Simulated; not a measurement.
# KYb2F7: input and output

Input file of the program:

```yaml
crystal:
  lattice:
    - [6.550641, 0.0, 0.0]
    - [0.0, 4.231626, 0.0]
    - [-2.824623, 0.0, 5.80676]
  atoms:
    - { symbol: K, position: [0.5, 0.5, 0.0] }
    - { symbol: Yb, position: [0.1922, 0.0, 0.3088] }
    - { symbol: Yb, position: [0.8078, 0.0, 0.6912] }
    - { symbol: F, position: [0.543, 0.0, 0.329] }
    - { symbol: F, position: [0.457, 0.0, 0.671] }
    - { symbol: F, position: [0.1674, 0.0, 0.9546] }
    - { symbol: F, position: [0.8326, 0.0, 0.0454] }
    - { symbol: F, position: [0.2112, 0.5, 0.2932] }
    - { symbol: F, position: [0.7888, 0.5, 0.7068] }
    - { symbol: F, position: [0.0, 0.8928, 0.5] }
kpoints:
  mp_grid: { grid: [3, 4, 3], shift: [0, 0, 0] }
  band_path:
    path:
      - [0.0, 0.0, 0.0]
      - [0.0, -0.5, 0.0]
      - [0.5, -0.5, 0.0]
      - [0.5, 0.0, 0.0]
      - [0.0, 0.0, 0.0]
      - [0.5, 0.0, -0.5]
      - [0.5, -0.5, -0.5]
      - [0.0, -0.5, 0.0]
      - [0.0, -0.5, -0.5]
      - [0.0, 0.0, -0.5]
      - [0.0, 0.0, 0.0]
    npoints: 6
magnetization:
  spin_polarized: false
scf:
  occupations: { method: fermi_dirac }
  lower_state_search: "off"
  max_iter: 200
hamiltonian:
  pseudopotentials: { kind: paw }
  xc: r2scan
basis:
  ecutwfc: 500
  fft_grid_basis: typed
output:
  forces: true
  stress: true
  eigenvalues: true
  bader: true
  populations: true
  elf: true
  write_potential: true
  volumetric_format: npy
  dos:
    e_range: [-12, 8]
    de: 0.05
    projected: { site_lists: { F: [F], K: [K], Yb: [Yb] } }
checkpoint:
  read: saved_state
```

The saved state is an earlier solution for the same cell, perhaps on another mesh. 

Output (shortened):

```
Free energy (F): -34839.9614 eV
Harris-Foulkes:  -34839.9614 eV  (|F-HF|=3.49e-10)
Internal energy: -34839.4279 eV  (E = F + TS)
E sigma→0 (E₀):  -34839.6946 eV
Entropy (-TS):   -0.5335 eV (-53.353 meV/atom)
Fermi energy:    4.0572 eV
--- Per-component energies (eV) ---
  E_band       = -628.8545
  E_kinetic    = 2455.2157
  E_local      = -19694.7853  (includes V_loc(G=0)·N_el)
  E_nonlocal   = 1516.5911
  E_hartree    = 8329.1011
  E_xc         = -1030.1980
  E_vxc        = -1487.1183  (∫ρ·V_xc dr)
  E_paw        = -16879.2867  (= ΣΔE_a)
  E_vpaw       = -178.5013  (= ΣTr[D̂ρ^β])
  E_aug_tail   = 0.0072  (compensation charges beyond the density's cutoff)
  E_vtau       = 101.5268  (kinetic-family band-sum trace: ∫τ·v_τ [+ j·A + Jᵃ·Aᵃ] dr)
  E_ewald      = -9537.3556
  E_core_change = 1.2825  (= ΣΔE_core)
  E_smearing   = -0.5335  (= −TS)
--- Forces (eV/Å), atoms counted from 1 ---
  atom   1  K      0.0000     0.0416     0.0000
  atom   2  Yb     0.1046    -0.1475     0.0212
  atom   3  Yb    -0.1046    -0.1475    -0.0212
  atom   4  F      0.0746     0.0708     0.0319
  atom   5  F     -0.0746     0.0708    -0.0319
  atom   6  F      0.0035     0.0827    -0.0921
  atom   7  F     -0.0035     0.0827     0.0921
  atom   8  F      0.0423    -0.1332    -0.0323
  atom   9  F     -0.0423    -0.1332     0.0323
  atom  10  F      0.0000     0.2127     0.0000
--- Stress (GPa, compression-positive) ---
       -0.4945       0.0000      -0.4019
        0.0000       1.3713       0.0000
       -0.4020       0.0000      -0.0235
  P = ⅓ Tr σ = 0.2844 GPa (2.844 kbar)
--- Löwdin populations: 10 sites ---
  site symbol       q [e]
     0      K      8.0819
     1     Yb     22.7134
     2     Yb     22.7134
     3      F      7.4835
     4      F      7.4835
     5      F      7.4776
     6      F      7.4776
     7      F      7.4158
     8      F      7.4158
     9      F      7.4326
  spilling = 0.0029 (of n_electrons = 106.0000)
```

Origin: a database entry at a rescaled volume. Caveats: no spin polarisation, so a magnetic state may lie lower; the k mesh is coarse if the cell is a metal; f levels without a U or exact exchange are poorly placed.

The run behind this (10 atoms in its input) took 2.2 min of wall time on one thread (processor not recorded). The program was a development build.
